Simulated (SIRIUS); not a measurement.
CaCl2 (Hydrophilite):

```
Ca Cl
1.0
     6.24000    0.00000    0.00000
     0.00000    6.43000    0.00000
     0.00000    0.00000    4.20000
Ca Cl
2 4
Direct
  0.50000 0.50000 0.50000
  0.00000 0.00000 0.00000
  0.22500 0.82500 0.50000
  0.77500 0.17500 0.50000
  0.72500 0.67500 0.00000
  0.27500 0.32500 0.00000
```

Base run:

| Property | Result |
| --- | --- |
| Program | SIRIUS 7.12.0 |
| Functional | LDA |
| Potentials or basis | all-electron FP-LAPW |
| Cutoff | 158 eV |
| Basis | apw+lo standard |
| k mesh | 5 × 4 × 6 |
| Occupations | fermi-dirac, width 0.05 eV |
| Spin | no spin polarisation |

Its results: band gap on the k mesh 5.11 eV, direct; largest force 0.216 eV/Å.

**Question.** The run is repeated on the same cell with these changes: functional from LDA to PBE. What comes out?

**Answer.** Band gap on the k mesh 5.40 eV, direct; largest force 0.170 eV/Å.

Wall-clock times with 6 atoms in the input: LDA band structure, 11 min; PBE band structure, 12 min. They ran on one thread of AMD EPYC 7R43 (Zen 3). This isn't a like-for-like benchmark. The hosts were shared with other jobs.
